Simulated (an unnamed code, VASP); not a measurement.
Two plane-wave programs on TiSe

```xyz
4
Lattice="4.1219 0.0000 0.0000 0.0000 4.1219 0.0000 0.0000 0.0000 5.9035" Properties=species:S:1:pos:R:3 pbc="T T T"
Se    0.0000    2.0609    4.4900
Se    2.0609    0.0000    1.4136
Ti    0.0000    0.0000    0.0000
Ti    2.0609    2.0609    0.0000
```

Change from the starting cell: volume scaled by 0.96.

Alike in both runs: task single point; functional PBE; k mesh 7 × 7 × 5; occupations fermi-dirac, width 0.05 eV; no spin polarisation.

```csv
,VASP,unnamed code
version,VASP 6.6.1,unnamed code
potentials or method,"VASP PAW PBE potentials, release 64 (Se, Ti_sv)",unnamed-code PAW
plane-wave cutoff (eV),520,420
valence electrons in the cell,36,56
```

VASP gave:

| Item | Value |
| --- | --- |
| gap on the k mesh at the Fermi level (eV) | none |
| pressure (GPa) | 3.0 |
| largest component of the traceless stress (GPa) | 0.54 |
| rms of the force components (eV/Å) | 0.209 |

Task: Estimate the unnamed code's values.

Result: gap on the k mesh at the Fermi level (eV): none; pressure (GPa): 2.9; largest component of the traceless stress (GPa): 0.54; rms of the force components (eV/Å): 0.199.

Atom by atom the forces differ by 0.010 eV/Å (rms over components). A gap of «none» marks a metal or a gap that the smearing closes. The two sets of potentials don't hold the same shells in valence.

Caveats: this functional lacks dispersion, which binds the layers, so the pressure and a relaxed spacing across them are unreliable.

How long it took:

- unnamed code: 7.3 s of wall time on 2 threads of an Intel Xeon at 2.5 GHz (Skylake/Cascade Lake), started by `dft run input.yaml --threads 2 --pin off --max-ram 5120MiB --backend cpu --events-out ev --progress --plain --runs-dir out`.

Each time is that of a single run on a shared host, so it is rough. A time includes anything else that the run computed. The unnamed code was a development build. These times show the scale of the cost.
